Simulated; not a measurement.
Relaxed structure of B2H6 on the (100) surface of TaN, one molecule per 38.5 Å² (the molecule's atoms stand last):

```yaml
crystal:
  lattice:
    - [6.20149, 0.00000, 0.00000]
    - [0.00000, 6.20149, 0.00000]
    - [0.00000, 0.00000, 25.30512]
  atoms:
    - { symbol: Ta, position: [0.50000, 0.50000, 0.31614] }
    - { symbol: Ta, position: [0.50000, 0.00000, 0.31614] }
    - { symbol: Ta, position: [0.00000, 0.50000, 0.31614] }
    - { symbol: Ta, position: [0.00000, 0.00000, 0.31614] }
    - { symbol: N, position: [0.25000, 0.25000, 0.31614] }
    - { symbol: N, position: [0.25000, 0.75000, 0.31614] }
    - { symbol: N, position: [0.75000, 0.25000, 0.31614] }
    - { symbol: N, position: [0.75000, 0.75000, 0.31614] }
    - { symbol: Ta, position: [0.72858, 0.75101, 0.40471] }
    - { symbol: Ta, position: [0.77127, 0.25098, 0.40471] }
    - { symbol: Ta, position: [0.27577, 0.75066, 0.40072] }
    - { symbol: Ta, position: [0.22109, 0.25206, 0.40068] }
    - { symbol: N, position: [0.49800, 0.46948, 0.40054] }
    - { symbol: N, position: [0.49736, 0.03244, 0.40101] }
    - { symbol: N, position: [0.99994, 0.53278, 0.40017] }
    - { symbol: N, position: [0.00095, 0.96988, 0.40082] }
    - { symbol: Ta, position: [0.99049, 0.00595, 0.48370] }
    - { symbol: Ta, position: [0.99024, 0.49535, 0.48480] }
    - { symbol: Ta, position: [0.50877, 0.99070, 0.48383] }
    - { symbol: Ta, position: [0.50710, 0.51235, 0.48348] }
    - { symbol: N, position: [0.75522, 0.75294, 0.50085] }
    - { symbol: N, position: [0.73793, 0.24960, 0.49731] }
    - { symbol: N, position: [0.25065, 0.75275, 0.49237] }
    - { symbol: N, position: [0.24917, 0.25029, 0.49017] }
    - { symbol: B, position: [0.71502, 0.42009, 0.62822] }
    - { symbol: B, position: [0.96121, 0.36850, 0.59705] }
    - { symbol: H, position: [0.91446, 0.46927, 0.64227] }
    - { symbol: H, position: [0.76402, 0.30928, 0.58502] }
    - { symbol: H, position: [0.64467, 0.29498, 0.65976] }
    - { symbol: H, position: [0.62039, 0.58041, 0.61563] }
    - { symbol: H, position: [0.07332, 0.21626, 0.60593] }
    - { symbol: H, position: [0.03026, 0.51251, 0.56862] }
```

Level of theory: DFT PBE+D3(BJ), scalar-relativistic, plane waves, PAW. Cutoff 420 eV; k points 3×3×1 on the computed 32-atom cell (Γ-centred); Gaussian smearing, width 0.10 eV; no spin polarisation. The cell repeats along c with a dipole correction in the vacuum.

The slab and the molecular layer are also computed alone at these places.

Question: How does the adsorption energy per molecule split into interaction and deformation?

Answer: E_ads = -1.191 eV: interaction of the rigid parts -0.607 eV, deformation of the slab -0.594 eV, deformation of the molecule with its lateral interactions +0.009 eV.

Question: How much charge moves across the plane at z = 13.53 Å, midway between slab and molecule?

Answer: No net charge (under 0.01 e); half the integral of |Δρ| is 0.35 e.

Question: How does the density difference (whole less rigid parts, positive where electrons gather), summed over the plane, run along c?

Answer:
```
z (Å)  Δρ (e/Å)
 6.05     0.005
 6.19     0.006
 6.47     0.005
 6.61     0.004
 6.75     0.002
 7.03    -0.004
 7.17    -0.008
 7.31    -0.012
 7.59    -0.009
 7.73    -0.003
 7.87     0.002
 8.15    -0.001
 8.29    -0.003
 8.58    -0.001
 8.72     0.000
 8.86    -0.001
 9.14    -0.002
 9.28    -0.003
 9.42    -0.003
 9.70     0.001
 9.84     0.001
 9.98    -0.002
10.26     0.008
10.40     0.017
10.54     0.017
10.82    -0.002
10.97    -0.013
11.11    -0.021
11.39    -0.019
11.53    -0.006
11.67     0.012
11.95     0.020
12.09     0.003
12.23    -0.015
12.51    -0.021
12.65    -0.015
12.93    -0.008
13.07    -0.001
13.21     0.015
13.50     0.060
13.64     0.078
13.78     0.089
14.06     0.072
14.20     0.039
14.34    -0.009
14.62    -0.099
14.76    -0.111
14.90    -0.097
15.18    -0.030
15.32    -0.002
15.46     0.012
15.75     0.001
15.89    -0.009
16.03    -0.011
16.31     0.001
16.45     0.005
16.59     0.007
16.87     0.009
17.01     0.009
17.29     0.006
17.43     0.005
17.57     0.004
17.85     0.002
17.99     0.002
18.14     0.001
18.42     0.001
18.56     0.001
18.70     0.000
18.98     0.000
19.12     0.000
```

The reference crystal is the rock-salt form of TaN, which isn't its usual structure.

Wall times, where recorded: PBE+D3(BJ) cell relaxation (2 atoms), 6.8 s; PBE+D3(BJ) single point (3 runs, 8 to 32 atoms), 2.5 to 26 s each; PBE+D3(BJ) relaxation (4 runs, 8 to 32 atoms), 15 s to 17 min each. They ran on 4 threads of Arm Neoverse V1 or Arm Neoverse V2. Launch command of the longest: `dft run input.yaml --threads 4 --pin off --max-ram 10240MiB --backend cpu --events-out ev --progress --plain --runs-dir out`. The times give a sense of scale, and aren't a controlled comparison. The hosts were shared, and the program was a development build.
